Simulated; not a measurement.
**Candidate structures of Si**

The calculation used DFT, r2SCAN, all-electron LAPW, scalar-relativistic.

Each cell is taken as listed (from a database or a relaxation; residual pressures are under 0.6 GPa and forces under 0.08 eV/Å), on meshes of about 0.2 Å⁻¹ spacing; energies are extrapolated to zero smearing, with no zero-point or thermal terms. Other structures, the observed one among them, may be missing from this set and lie lower. No run is spin-polarised.

Q: Order the structures by energy per atom, lowest first, and give the differences.
A.
Space group P6_3/mmc (No. 194). a = 3.831 Å, b = 3.831 Å, c = 6.333 Å, α = 90.00°, β = 90.00°, γ = 120.00°
| atom | site | symmetry | x | y | z |
| --- | --- | --- | --- | --- | --- |
| Si | 4f | 3m. | 0.3333 | 0.6667 | 0.0630 |
(MP-relaxed cell mp-165; 7×7×4 mesh on the primitive cell, smearing 0.03 eV, P = 0.2 GPa)
B.
Space group Fd-3m:1 (No. 227). a = 5.444 Å, b = 5.444 Å, c = 5.444 Å, α = 90.00°, β = 90.00°, γ = 90.00°
| atom | site | symmetry | x | y | z |
| --- | --- | --- | --- | --- | --- |
| Si | 8a | -43m | 0.2500 | 0.2500 | 0.2500 |
(MP-relaxed cell mp-149; 10×10×10 mesh on the primitive cell, smearing 0.02 eV, P = 0.0 GPa)

A: B (0 meV/atom), A (15 meV/atom).

Cost: of two timed runs behind this (inputs of 2 to 4 atoms), the shorter needed 8.1 s of wall time and the longer 32 s, on one thread (processor not recorded). Launch command of the longer: `dft run input.yaml --threads 1 --pin off --max-ram 3072MiB --backend cpu --events-out ev --progress --plain --runs-dir out`. The program was a development build.
